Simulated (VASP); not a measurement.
# TlBr in VASP: one cell, several levels of theory, part 2 of 2

VASP 6.6.1, plane waves, PAW. The steps go on from the part before.

## Step 3: r2SCAN

Contents of INCAR:

```
ENCUT = 520.000000
SIGMA = 0.010000
EDIFF = 1.00e-07
ALGO = Normal
METAGGA = R2SCAN
PREC = Accurate
IBRION = -1
ISIF = 2
ISMEAR = 0
NBANDS = 17
NELM = 120
NSW = 0
LASPH = .TRUE.
LCHARG = .FALSE.
LWAVE = .FALSE.
LREAL = .FALSE.
```

Contents of KPOINTS:

```
KPOINTS created by Atomic Simulation Environment
0
Gamma
6 6 6
0 0 0
```

Contents of KPOINTS_OPT:

```
special points
7
Reciprocal
0.0000000000 0.0000000000 0.0000000000 1
0.5000000000 0.0000000000 0.5000000000 1
0.6250000000 0.2500000000 0.6250000000 1
0.3750000000 0.3750000000 0.7500000000 1
0.5000000000 0.5000000000 0.5000000000 1
0.5000000000 0.2500000000 0.7500000000 1
0.0000000000 0.0000000000 0.5000000000 1
```

Contents of POSCAR:

```
Tl Br
 1.0000000000000000
     0.0000000000000000    3.3016900214999998    3.3016900214999998
     3.1785369836999999    0.0000000000000000    3.3016900214999998
     3.1785369836999999    3.3016900214999998    0.0000000000000000
 Tl  Br
   1   1
Cartesian
  0.0000000000000000  0.0000000000000000  0.0000000000000000
  3.1785369836999995  3.3016900215000002  3.3016900215000007
```

Run with:

```console
$ mpirun -np 1 vasp_std
```

Standard output, without the iteration lines:

```text
POSCAR found type information on POSCAR TlBr
 POSCAR found :  2 types and       2 ions
 -----------------------------------------------------------------------------
|                                                                             |
|                                                                             |
|     You enforced a specific xc type in the INCAR file but a different       |
|     I HOPE YOU KNOW WHAT YOU ARE DOING!                                     |
|                                                                             |
 -----------------------------------------------------------------------------

 LDA part: xc-table for (None), standard interpolation
 POSCAR, INCAR and KPOINTS ok, starting setup
 FFT: planning ... GRIDC
 FFT: planning ... GRID_SOFT
 FFT: planning ... GRID
 WAVECAR not read
 entering main loop
 Start KPOINTS_OPT (optional k-point list driver)
k-point batch [1-7\7]
```

OSZICAR:

```text
N       E                     dE             d eps       ncg     rms          rms(c)
DAV:   1     0.304455767799E+02    0.30446E+02   -0.96109E+03  1052   0.103E+03
DAV:   2    -0.696773545819E+02   -0.10012E+03   -0.97079E+02  1271   0.223E+02
DAV:   3    -0.736449219175E+02   -0.39676E+01   -0.39571E+01  1233   0.386E+01
DAV:   4    -0.736693422989E+02   -0.24420E-01   -0.24417E-01  1331   0.350E+00
DAV:   5    -0.736696229344E+02   -0.28064E-03   -0.28063E-03  1343   0.369E-01    0.295E+00
DAV:   6    -0.683720322518E+02    0.52976E+01   -0.15676E+00  1039   0.105E+01    0.304E+00
DAV:   7    -0.683351846096E+02    0.36848E-01   -0.13611E-01  1300   0.200E+00    0.163E+00
DAV:   8    -0.683381485028E+02   -0.29639E-02   -0.31753E-02  1111   0.121E+00    0.526E-01
DAV:   9    -0.683420550613E+02   -0.39066E-02   -0.63060E-03  1121   0.577E-01    0.156E-01
DAV:  10    -0.683422055542E+02   -0.15049E-03   -0.61632E-04  1300   0.163E-01    0.414E-02
DAV:  11    -0.683422813958E+02   -0.75842E-04   -0.10586E-04  1215   0.758E-02    0.162E-02
DAV:  12    -0.683422806634E+02    0.73250E-06   -0.99241E-06  1321   0.185E-02    0.398E-03
DAV:  13    -0.683422806158E+02    0.47561E-07   -0.56381E-07  1265   0.554E-03
   1 F= -.68342281E+02 E0= -.68342281E+02  d E =-.197795E-24
       N       E                     dE             ncg
DAV:   1     0.711408791011E+03   -0.38061E+04      238
DAV:   2     0.325595122265E+01   -0.70815E+03      300
DAV:   3    -0.234856713963E+02   -0.26742E+02      274
DAV:   4    -0.236572909765E+02   -0.17162E+00      330
DAV:   5    -0.236592463235E+02   -0.19553E-02      276
DAV:   6    -0.236592978796E+02   -0.51556E-04      345
DAV:   7    -0.236592995239E+02   -0.16443E-05      292
DAV:   8    -0.236592995759E+02   -0.52034E-07      314
```

From OUTCAR:

```text
k-points           NKPTS =     30   k-points in BZ     NKDIM =     30   number of bands    NBANDS=     17

   NELECT =      20.0000    total number of electrons

   dimension x,y,z NGX =    36 NGY =   36 NGZ =   36
   dimension x,y,z NGXF=    72 NGYF=   72 NGZF=   72

  energy-cutoff  :      520.00
  volume of cell :       69.30
      direct lattice vectors                 reciprocal lattice vectors
     0.000000000  3.301690021  3.301690021    -0.157305075  0.151437596  0.151437596
     3.178536984  0.000000000  3.301690021     0.157305075 -0.151437596  0.151437596
     3.178536984  3.301690021  0.000000000     0.157305075  0.151437596 -0.151437596

 k-points in reciprocal lattice and weights: KPOINTS created by Atomic Simulation Env
   0.00000000  0.00000000  0.00000000       0.005
   0.16666667 -0.00000000 -0.00000000       0.037
   0.33333333 -0.00000000 -0.00000000       0.037
   0.50000000 -0.00000000 -0.00000000       0.019
   0.16666667  0.16666667  0.00000000       0.019
   0.33333333  0.16666667 -0.00000000       0.074
   0.50000000  0.16666667 -0.00000000       0.074
  -0.33333333  0.16666667  0.00000000       0.074
[... 22 more k-points ...]

 E-fermi :   1.9195

 k-point     1 :       0.0000    0.0000    0.0000
  band No.  band energies     occupation
      1     -12.9811      2.00000
      2      -8.6867      2.00000
      3      -8.6832      2.00000
      4      -8.6832      2.00000
      5      -8.6767      2.00000
      6      -8.6589      2.00000
      7      -2.4674      2.00000
      8      -0.3847      2.00000
      9      -0.2277      2.00000
     10      -0.2277      2.00000
     11       8.3823      0.00000
     12       8.3823      0.00000
     13       8.9866      0.00000
     14      10.2088      0.00000
     15      10.2088      0.00000
     16      10.3755      0.00000
     17      10.9923      0.00000

 k-point     2 :       0.1667   -0.0000   -0.0000
  band No.  band energies     occupation
      1     -12.9317      2.00000
      2      -8.6887      2.00000
      3      -8.6863      2.00000
      4      -8.6813      2.00000
      5      -8.6709      2.00000
      6      -8.6670      2.00000
      7      -2.9470      2.00000
      8      -0.2645      2.00000
      9      -0.2008      2.00000
     10       0.3075      2.00000
     11       6.7639      0.00000
     12       7.5468      0.00000
     13       7.9305      0.00000
     14       9.9640      0.00000
     15      10.7701      0.00000
     16      10.8218      0.00000
     17      12.6541      0.00000

 k-point     3 :       0.3333   -0.0000   -0.0000
  band No.  band energies     occupation
      1     -12.8292      2.00000
      2      -8.7092      2.00000
      3      -8.7045      2.00000
      4      -8.6873      2.00000
      5      -8.6560      2.00000
      6      -8.6496      2.00000
      7      -3.5982      2.00000
      8      -0.1414      2.00000
      9      -0.1303      2.00000
     10       1.2858      2.00000
     11       4.9036      0.00000
     12       6.5122      0.00000
     13       6.7710      0.00000
     14      10.2999      0.00000
     15      12.0038      0.00000
     16      12.0623      0.00000
     17      14.2586      0.00000

 k-point     4 :       0.5000   -0.0000   -0.0000
  band No.  band energies     occupation
      1     -12.7760      2.00000
      2      -8.7195      2.00000
      3      -8.7180      2.00000
      4      -8.6895      2.00000
      5      -8.6479      2.00000
      6      -8.6388      2.00000
      7      -3.8570      2.00000
      8      -0.1086      2.00000
      9      -0.0600      2.00000
     10       1.8504      2.00000
     11       4.0513      0.00000
     12       6.1145      0.00000
     13       6.3205      0.00000
     14      11.0932      0.00000
     15      13.0457      0.00000
     16      13.3320      0.00000
     17      13.4815      0.00000

 k-point     5 :       0.1667    0.1667    0.0000
  band No.  band energies     occupation
      1     -12.9256      2.00000
      2      -8.6886      2.00000
      3      -8.6849      2.00000
      4      -8.6769      2.00000
      5      -8.6698      2.00000
      6      -8.6543      2.00000
      7      -2.8746      2.00000
      8      -0.5289      2.00000
      9      -0.3490      2.00000
     10       0.4887      2.00000
     11       6.1368      0.00000
     12       7.9700      0.00000
     13       8.4794      0.00000
     14       9.0608      0.00000
     15      11.7467      0.00000
     16      11.8063      0.00000
     17      11.9460      0.00000

 k-point     6 :       0.3333    0.1667   -0.0000
  band No.  band energies     occupation
      1     -12.8535      2.00000
      2      -8.6906      2.00000
      3      -8.6845      2.00000
      4      -8.6755      2.00000
      5      -8.6541      2.00000
      6      -8.6477      2.00000
      7      -3.2665      2.00000
      8      -0.4963      2.00000
      9      -0.3806      2.00000
     10       0.7500      2.00000
     11       5.3957      0.00000
     12       7.0809      0.00000
     13       7.6834      0.00000
     14       9.4541      0.00000
     15      12.0917      0.00000
     16      12.8003      0.00000
     17      13.7619      0.00000

 k-point     7 :       0.5000    0.1667   -0.0000
  band No.  band energies     occupation
      1     -12.7855      2.00000
      2      -8.7010      2.00000
      3      -8.6886      2.00000
      4      -8.6798      2.00000
      5      -8.6447      2.00000
      6      -8.6367      2.00000
      7      -3.6142      2.00000
      8      -0.5504      2.00000
      9      -0.2901      2.00000
     10       1.1454      2.00000
     11       4.8898      0.00000
     12       6.5540      0.00000
     13       6.8459      0.00000
     14      10.5745      0.00000
     15      12.6235      0.00000
     16      13.4599      0.00000
     17      13.7100      0.00000

[... the tables of k-points 8 to 30 left out ...]

  Total        1.4486100      0.4645366      0.4645366     -0.0000000      0.0000000      0.0000000
  in kB       33.4913150     10.7399111     10.7399111     -0.0000000      0.0000000      0.0000000
  external PRESSURE =      18.3237124 kB  Pullay stress =       0.0000000 kB

 POSITION                                       TOTAL-FORCE (eV/Angst)
 -----------------------------------------------------------------------------------
      0.00000      0.00000      0.00000        -0.000000     -0.000000     -0.000000
      3.17854      3.30169      3.30169         0.000000      0.000000      0.000000
 -----------------------------------------------------------------------------------
    total drift:                                0.000000      0.000000      0.000000

  FREE ENERGIE OF THE ION-ELECTRON SYSTEM (eV)
  ---------------------------------------------------
  free  energy   TOTEN  =       -68.3422806158 eV

  energy  without entropy=      -68.3422806158  energy(sigma->0) =      -68.34228062
```

Hardware: 1 MPI rank of Intel Xeon Platinum 8488C, shared host.

The levels at the points of KPOINTS_OPT are read from vasprun.xml.

Levels at the named points, in eV from the top of band v (v: the last filled band by count, c: the next):

```tsv
point	v−1	v	c	c+1
Γ	-2.08	-2.08	6.53	6.53
X	-2.82	-2.59	5.48	5.89
U	-2.41	-1.58	4.38	5.27
K	-2.41	-1.58	4.38	5.27
L	-1.91	0.00	2.20	4.26
W	-3.12	-0.88	4.26	5.16
```

The r2SCAN gap is 2.20 eV, direct at L. The pressure is 1.83 GPa; the forces vanish within 0.01 eV/Å.

## Step 4: Summary

This closing draws on all 2 parts.

| level | gap (eV) | pressure (GPa) | unnamed code: gap (eV) | unnamed code: pressure (GPa) |
| --- | --- | --- | --- | --- |
| PBE | 1.88 | 2.54 | 1.87 | 2.57 |
| r2SCAN | 2.20 | 1.83 | 2.19 | 1.86 |

The gap runs from 1.88 eV (PBE) to 2.20 eV (r2SCAN). Spin-orbit coupling is left out, though the cell holds Tl (Z = 81); in an element this heavy it can shift bands and gaps by tenths of an eV. The pressure is highest with PBE (2.5 GPa) and lowest with r2SCAN (1.8 GPa), which orders the cells that they would relax to. The two programs agree on the gap within 0.02 eV, far less than the spread between functionals. The two codes have different PAW datasets and cutoffs.

Wall-clock times with 2 atoms in the input: PBE single point, 35 s; r2SCAN single point, 91 s. They ran on one MPI rank of Intel Xeon Platinum 8488C. The times give a sense of scale, and aren't a controlled comparison. The machines were shared with other jobs.
